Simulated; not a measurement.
# ZrS (Fm-3m): settings compared

Aim: see how the results for ZrS move with the level of theory and the settings. Levels: PBE, PBE+D3(BJ), LDA, PBEsol. Tasks: band structure, phonons, elastic constants.

All numbers are computed with an electronic-structure code; they aren't measurements. Logs are shortened: lines on timing, memory, paths and dates and some standing lists are left out, and cuts for length are marked.

## 1. Starting point

It takes space group Fm-3m (No. 225, cubic). The conventional cell has a = 5.250 Å, b = 5.250 Å, c = 5.250 Å, α = 90.00°, β = 90.00°, γ = 90.00°. Zr (site symmetry m-3m) has 6 S at 2.62 Å as nearest neighbours. S (site symmetry m-3m) is surrounded by 6 Zr at 2.62 Å.

## 2. Band structure, PBE

Input file input.yaml:

```yaml
crystal:
  lattice:
    - [0.0, 2.625, 2.625]
    - [2.625, 0.0, 2.625]
    - [2.625, 2.625, 0.0]
  atoms:
    - { symbol: Zr, position: [0.0, 0.0, 0.0] }
    - { symbol: S, position: [0.5, 0.5, 0.5] }
kpoints:
  mp_grid: { grid: [9, 9, 9] }
  band_path:
    path:
      - [0.0, 0.0, 0.0]
      - [0.5, 0.0, 0.5]
      - [0.5, 0.25, 0.75]
      - [0.375, 0.375, 0.75]
      - [0.0, 0.0, 0.0]
      - [0.5, 0.5, 0.5]
      - [0.625, 0.25, 0.625]
      - [0.5, 0.25, 0.75]
    npoints: 10
scf:
  occupations: { method: fermi_dirac, width: 0.05 }
hamiltonian:
  xc: pbe
  pseudopotentials: { kind: all_electron, lapw: { basis_error: 0.001 } }
output:
  forces: true
  stress: true
  eigenvalues: true
```

Potentials or basis: all-electron LAPW, scalar-relativistic.

The run is started by

```console
$ dft run input.yaml --threads 1 --pin off --max-ram 3072MiB --backend cpu --events-out ev --progress --plain --runs-dir out
```

What it wrote:

```text
Warning: RAYON_NUM_THREADS=1 ignored (pool sized by the plan → 1); use --threads N
LAPW: plane waves up to 7.455 Å⁻¹, error target 1.0e-3 eV per atom; small_component_spin mean_spin; S in spheres of 1.184 Å, 14 of its electrons in bands, Dirac shells []; Zr in spheres of 1.441 Å, 28 of its electrons in bands, Dirac shells [] (how accurate: hamiltonian.pseudopotentials.lapw.basis_error, Limitations)
Engine: dft, aarch64-unknown-linux-gnu
Pseudopotentials: kind: all_electron
Pseudopotential: Zr, LAPW, valence charge 28, lapw/all_electron/scalar/gaussian/Zr, Koelling and Harmon's equation, gaussian nucleus
Pseudopotential: S, LAPW, valence charge 14, lapw/all_electron/scalar/gaussian/S, Koelling and Harmon's equation, gaussian nucleus
Functional definition: PBE
  parameter kappa = 0.804
  parameter beta = 0.06672455060314922
  exchange = pbe_x(kappa = kappa, mu = beta*pi^2/3)
  correlation = pbe_c(beta = beta)
Crystal: 2 atoms, lattice volume = 36.176 Å³
Basis set: ecut = 211.75731412048106 eV, 259 PW (Γ), exchange–correlation at level 2
Bands: 26, of which v1, the nominal top of the filled ones, is band 21 counted from 1 (20 counted from 0)
Symmetry: 48 space group operations
Space group: Fm-3m (ITA 225), of the structure as read, at distance tolerance 3.3e-5 Å
k-points: 35 of 729
Non-local potential: Zr, projectors of the file, none
Non-local potential: S, projectors of the file, none
Initial density: superposition of atomic densities (chi_scale 0.1, normalization cell, long waves kept (reshape's long-wave potential 0.00 eV rms))
Initial wavefunctions: plane waves of lowest kinetic energy (no species holds an atomic orbital)
Functional: x = pbe(κ = 0.804, μ = 0.2195149727645171), c = pbe(β = 0.06672455060314922)
iter 1 solved again at ethr=1.05e-3 eV; its pass at ethr=1.00e-1 eV (dr2=4.40e-1 eV) is discarded
SCF iter   1: F=—  HF=-108792.720673 eV  |F-HF|=—  |Δ(HF+E_count)|=         —  Δρ=2.60e-2  dr2=4.41e-1  ethr=1.05e-3  ⟨swp⟩=2.0  Hψ=5799  notcnv=0
preconditioner: auto → Kerker (q_TF=auto, 2.797 Å⁻¹)  [metal: Δε(μ)=0.118 eV  Ē_g=9.657 eV  σ=0.050 eV  W_gap=0.48  n_scr=14 (ndim 8)  ℏωp=19.5 eV  f_vac=0.000  D(μ)=1.43/eV (n_scr^D=14)]
SCF iter   2: F=—  HF=-108792.581525 eV  |F-HF|=—  |Δ(HF+E_count)|=   1.39e-1  Δρ=1.30e-2  dr2=1.12e-1  ethr=1.05e-3  ⟨swp⟩=2.0  Hψ=2905  notcnv=0
SCF iter   3: F=—  HF=-108792.574170 eV  |F-HF|=—  |Δ(HF+E_count)|=   7.35e-3  Δρ=8.37e-3  dr2=4.84e-2  ethr=2.66e-4  ⟨swp⟩=2.0  Hψ=2689  notcnv=0
iter 4 solved again at ethr=1.21e-6 eV; its pass at ethr=1.15e-4 eV (dr2=5.07e-4 eV) is discarded
SCF iter   4: F=—  HF=-108792.571706 eV  |F-HF|=—  |Δ(HF+E_count)|=         —  Δρ=1.61e-3  dr2=5.08e-4  ethr=1.21e-6  ⟨swp⟩=2.0  Hψ=4681  notcnv=0
the basis was enlarged: its passes take 240.8 KiB over the memory plan, 1 of 1 planned eigensolver slots
SCF iter   5: F=—  HF=-108792.570829 eV  |F-HF|=—  |Δ(HF+E_count)|=   8.77e-4  Δρ=4.29e-4  dr2=3.74e-5  ethr=1.21e-6  ⟨swp⟩=2.9  Hψ=2798  notcnv=0
SCF iter   6: F=—  HF=-108792.570838 eV  |F-HF|=—  |Δ(HF+E_count)|=   8.51e-6  Δρ=1.70e-4  dr2=1.56e-5  ethr=8.91e-8  ⟨swp⟩=2.5  Hψ=2770  notcnv=0
SCF iter   7: F=—  HF=-108792.570837 eV  |F-HF|=—  |Δ(HF+E_count)|=   6.13e-7  Δρ=5.82e-5  dr2=1.30e-6  ethr=3.71e-8  ⟨swp⟩=2.0  Hψ=2752  notcnv=0
SCF iter   8: F=—  HF=-108792.570836 eV  |F-HF|=—  |Δ(HF+E_count)|=   7.85e-7  Δρ=1.81e-5  dr2=1.63e-7  ethr=3.09e-9  ⟨swp⟩=2.6  Hψ=2772  notcnv=0
SCF iter   9: F=-108792.570836 eV  HF=-108792.570836 eV  |F-HF|=2.24e-8  |Δ(HF+E_count)|=   1.96e-9  Δρ=6.66e-6  dr2=2.78e-8  ethr=3.87e-10  ⟨swp⟩=2.0  Hψ=2752  notcnv=0
SCF 1 converged in 9 iterations: F = -108792.570836 eV  dr2 = 2.78e-8
NSCF: frozen V_eff on 71 k-points
SCF converged after 9 iterations
Free energy (F): -108792.570836 eV
Harris-Foulkes:  -108792.570836 eV  (|F-HF|=2.24e-8)
Internal energy: -108792.558870 eV  (E = F + TS)
E sigma→0 (E₀):  -108792.564853 eV
Entropy (-TS):   -0.011966 eV (-5.983 meV/atom)
Fermi energy:    16.163705 eV
--- Per-component energies (eV) ---
  E_band       = -4560.745198
  E_kinetic    = 112060.221361
  E_xc         = -3811.372164
  E_electrostatic = -217041.408067  (all electrons and nuclei)
  E_smearing   = -0.011966  (= −TS)
  E_closure    = 0.000000  (closes the sum)
  E_atoms      = -108778.393982  (free atoms, spherical and without spin; not in F)
  Σ components = -108792.570836   (vs F -108792.570836, Δ=0.00e0)
  Basis errors (estimates in eV, not in F): energy 3.5e-4 per atom: plane waves 3.0e-4 (1.7e-4 summed), levels above the bands 3.3e-55, relativity 8.6e-8, radial functions 4.6e-5, core shells 2.9e-7; eigenvalues (radial functions only) 2.0e-6; not estimated: angular momenta, meshes, grids; target (lapw.basis_error) 1.0e-3; muffin-tin radii S 1.184 Å, Zr 1.441 Å
--- Forces (eV/Å), atoms counted from 1 ---
  atom   1  Zr    -0.00000000     0.00000000     0.00000000
  atom   2  S      0.00000000    -0.00000000     0.00000000
  max |Σ_I F_I| component: 1.64e-30 eV/Å
--- Stress (GPa, compression-positive) ---
       -1.623790      -0.000000       0.000000
       -0.000000      -1.623790      -0.000000
        0.000000      -0.000000      -1.623790
  P = ⅓ Tr σ = -1.6238 GPa (-16.238 kbar)
--- Band table (eV; the first three rows and the last of 35) ---
  k-point 0: bands = ["-296.6962", "-296.6962", "-296.6962", "-191.2091", "-153.8566", "-153.8566", "-153.8446", "-153.8446", "-153.8446", "-135.9827", "-135.9827", "-135.9827", "-33.7967", "-11.7634", "-11.7634", "-11.7634", "0.3490", "12.6599", "12.6599", "12.6599", "14.8680", "14.8680", "14.8680", "15.5382", "15.5382", "18.0707"]
  k-point 1: bands = ["-296.6962", "-296.6962", "-296.6962", "-191.2091", "-153.8566", "-153.8566", "-153.8446", "-153.8446", "-153.8446", "-135.9827", "-135.9827", "-135.9827", "-33.7937", "-11.8052", "-11.7670", "-11.7670", "0.5023", "11.8196", "12.1201", "12.1201", "15.1264", "15.1264", "15.1637", "16.2991", "16.2991", "18.7538"]
  k-point 2: bands = ["-296.6962", "-296.6962", "-296.6962", "-191.2091", "-153.8566", "-153.8566", "-153.8446", "-153.8446", "-153.8446", "-135.9827", "-135.9827", "-135.9827", "-33.7860", "-11.9088", "-11.7760", "-11.7760", "0.9132", "10.3658", "11.2725", "11.2725", "15.6032", "15.7577", "15.7577", "17.8988", "17.8988", "20.0923"]
  k-point 34: bands = ["-296.6962", "-296.6962", "-296.6962", "-191.2091", "-153.8566", "-153.8566", "-153.8446", "-153.8446", "-153.8446", "-135.9827", "-135.9827", "-135.9827", "-33.7633", "-11.9758", "-11.9331", "-11.8720", "1.4999", "9.8141", "10.3875", "10.4090", "15.7876", "16.7212", "18.0012", "18.5282", "18.8439", "23.0339"]
```

It took 9.3 s on 1 thread of Arm Neoverse V2, shared host; peak memory 0.27 GiB.

What came out:

* Free energy: -108792.5708 eV
* Pressure: -1.6 GPa
* Band gap along the path: none (metal or under the smearing width)

Levels at the corners of the path, in eV from the Fermi level:
```tsv
point	band 18	band 19	band 20	band 21	band 22	band 23	band 24	band 25
Γ	-3.50	-3.50	-3.50	-1.30	-1.30	-1.30	-0.63	-0.63
X	-6.22	-4.44	-4.44	-3.37	0.55	2.39	2.39	2.85
W	-6.07	-5.88	-5.88	0.08	0.08	1.82	2.38	2.41
K	-6.26	-6.09	-5.25	-1.41	1.81	2.01	2.47	2.56
Γ	-3.50	-3.50	-3.50	-1.30	-1.30	-1.30	-0.63	-0.63
L	-7.96	-5.92	-5.92	1.51	1.51	1.82	1.96	5.62
U	-6.26	-6.09	-5.25	-1.41	1.81	2.01	2.47	2.56
W	-6.07	-5.88	-5.88	0.08	0.08	1.82	2.38	2.41
```

## 3. Phonons, PBE

Input file input.yaml:

```yaml
crystal:
  lattice:
    - [0.0, 2.625, 2.625]
    - [2.625, 0.0, 2.625]
    - [2.625, 2.625, 0.0]
  atoms:
    - { symbol: Zr, position: [0.0, 0.0, 0.0] }
    - { symbol: S, position: [0.5, 0.5, 0.5] }
kpoints:
  mp_grid: { grid: [7, 7, 7] }
scf:
  occupations: { method: fermi_dirac, width: 0.05 }
hamiltonian:
  xc: pbe
  pseudopotentials: { kind: all_electron, lapw: { basis_error: 0.001 } }
output: {}
phonons:
  method: fd
  supercell: [1, 1, 1]
```

Potentials or basis: all-electron LAPW, scalar-relativistic.

The run is started by

```console
$ dft run input.yaml --threads 1 --pin off --max-ram 3072MiB --backend cpu --events-out ev --progress --plain --runs-dir out
```

What it wrote:

```text
Warning: RAYON_NUM_THREADS=1 ignored (pool sized by the plan → 1); use --threads N
LAPW: plane waves up to 7.664 Å⁻¹, error target 1.0e-3 eV per atom; small_component_spin mean_spin; S in spheres of 1.150 Å, 14 of its electrons in bands, Dirac shells []; Zr in spheres of 1.397 Å, 28 of its electrons in bands, Dirac shells [] (how accurate: hamiltonian.pseudopotentials.lapw.basis_error, Limitations)
Engine: dft, x86_64-unknown-linux-gnu
[... 6 set-up lines as earlier in the session ...]
[... 77 lines left out ...]
  k-point 2: bands = ["-296.7303", "-296.7303", "-296.7303", "-191.1751", "-153.8909", "-153.8909", "-153.8790", "-153.8790", "-153.8790", "-135.9482", "-135.9482", "-135.9482", "-33.8096", "-12.0016", "-11.8079", "-11.8079", "1.2249", "9.5926", "10.8734", "10.8734", "15.9413", "16.2445", "16.2445", "18.9248", "18.9248", "20.4493"]
  k-point 19: bands = ["-296.7303", "-296.7303", "-296.7303", "-191.1751", "-153.8909", "-153.8909", "-153.8790", "-153.8790", "-153.8790", "-135.9482", "-135.9482", "-135.9482", "-33.7920", "-11.9874", "-11.9840", "-11.8859", "1.5285", "9.7879", "10.2044", "10.5719", "15.6923", "16.8568", "18.2754", "18.4499", "18.7416", "22.8542"]
--- Phonons: 2 displaced members + reference (amplitude 0.01 Å, Σ member SCF iterations 14) ---
  symmetry images taken by strict's conditions (phonons.symmetry_images: auto; settled by no image being taken that strict refuses)
  ASR residual: 3.210e-4 → 0.000e0 eV/Å²; symmetrization residual: 1.101e-4 eV/Å²
  largest component of a force at the reference: 2.8e-30 eV/Å
  ASR residual per site (eV/Å²): 2.55e-4 3.21e-4
  Γ frequencies (cm⁻¹): 0.00 0.00 0.00 221.63 221.63 221.63
  density of states and harmonic sums: on the 20×20×20 q-mesh, interpolated from the force constants of a 1×1×1 supercell (no non-analytic term)
  largest difference from the sums on the solved wave vectors: F 5.39e-1 eV, S 7.97e-4 and C_V 2.58e-4 eV/K
  zero-point energy: 0.055145 eV/cell   skipped modes (ω ≤ 0): 3   left out of the sums: 6.25e-5 of the cell's modes: C_V's classical limit lies that fraction below 3 k_B per atom; for a crystal, a wire or a layer, F and S can be off by more, and a phonons.interpolated_qmesh denser along its periods is the remedy for the sampling
```

phthermo.tsv:

```text
# format = dft-phthermo/1
# interpolated_qmesh = 20 20 20
# force_constants_supercell = 1 1 1
# non_analytic_term = not included (the non-analytic LO-TO correction is not applied to the interpolated dynamical matrix; polar crystals: no LO-TO splitting at GAMMA, and LO and other optical branches, acoustic branches and sound speeds, and with them the density of states and the thermodynamics, can be off between the wave vectors that the force constants were sampled on, most near GAMMA; a larger extent of the force constants narrows that region and is not shown to mend the acoustic slopes)
# zero_point_energy_ev = 5.5145468479e-2
# n_skipped_modes = 3
# share_of_modes_left_out = 6.2500000000e-5
# rigid_motions_known_by = geometry
# t_k	f_vib_ev	s_ev_per_k	c_v_ev_per_k
0.0000	5.5145468479e-2	0.0000000000e0	0.0000000000e0
10.0000	5.5144580838e-2	4.0719588324e-7	1.3864695371e-6
20.0000	5.5125381529e-2	4.5746697629e-6	1.6466407622e-5
30.0000	5.5020121299e-2	1.8330866576e-5	5.7673814124e-5
40.0000	5.4724948824e-2	4.2133571980e-5	1.1121278376e-4
50.0000	5.4154466228e-2	7.2852801740e-5	1.6578253375e-4
[... 93 lines left out ...]
990.0000	-8.1981879844e-1	1.3473399343e-3	5.1478045438e-4
1000.0000	-8.3331811044e-1	1.3525138734e-3	5.1482462353e-4
```

Wall time 20 s (1 thread of Intel Xeon 6975P-C (Granite Rapids), shared host); peak memory 0.35 GiB.

What came out:

| Item | Value |
| --- | --- |
| Free energy | -108792.5844 eV |
| Band gap on the k mesh | none (metal or under the smearing width) |
| Highest phonon frequency at Γ | 222 cm⁻¹ |

Levels at points of the mesh, in eV from the Fermi level:
| k point | band 19 | band 20 | band 21 | band 22 | band 23 | band 24 |
| --- | --- | --- | --- | --- | --- | --- |
| (0.00, 0.00, 0.00) | -3.53 | -3.53 | -1.34 | -1.34 | -1.34 | -0.67 |

Phonon frequencies in cm⁻¹ (negative: imaginary):
| q point | frequencies |
| --- | --- |
| (0.000, 0.000, 0.000) | 0 0 0 222 222 222 |

Caveat: the k mesh is thin for a metal, which can move the energy by tens of meV per atom; a metal's response needs a denser mesh.

(Continued in part 2 of 2.)
